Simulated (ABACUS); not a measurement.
**Cu3N in ABACUS: the effect of functional**

Crystal: Cu3N.

```
Cu N
1.0
     3.88167    0.00000    0.00000
     0.00000    3.88167    0.00000
     0.00000    0.00000    3.88167
Cu N
3 1
Direct
  0.00000 0.00000 0.50000
  0.00000 0.50000 0.00000
  0.50000 0.00000 0.00000
  0.00000 0.00000 0.00000
```

The cell isn't the ideal one: volume scaled by 1.06.

Alike in all runs:

```yaml
Program: ABACUS 3.10.1
Task: equation of state
Potentials_or_basis: SG15 ONCV 1.2 PBE
Cutoff: 1252 eV
Density_cutoff: 5007 eV
Basis: plane waves
k_mesh: 5 × 5 × 5
Occupations: fermi-dirac, width 0.05 eV
Spin: no spin polarisation
```

| functional | gap on the mesh (eV) | pressure (GPa) |
| --- | --- | --- |
| LDA | 1.13 | -14.6 |
| PBE | 1.11 | -4.2 |
| PBEsol | 1.10 | -9.8 |
| revPBE | 1.11 | -1.4 |
| RPBE | ? | ? |

Q: What does the run with functional RPBE give?

A: gap on the mesh 1.11 eV; pressure -0.3 GPa.

Caveats: an odd mesh through Γ misses points on the zone boundary, where band edges often lie; the potentials were made for another functional, which shifts forces and pressure (some runs).

Wall time of the runs with 4 atoms in the input: LDA equation of state, 57 s; PBE equation of state, 59 s; PBEsol equation of state, 62 s; RPBE equation of state, 65 s; revPBE equation of state, 75 s. They ran on 4 MPI ranks of AMD EPYC 7571. This isn't a like-for-like benchmark. The hosts were shared with other jobs.
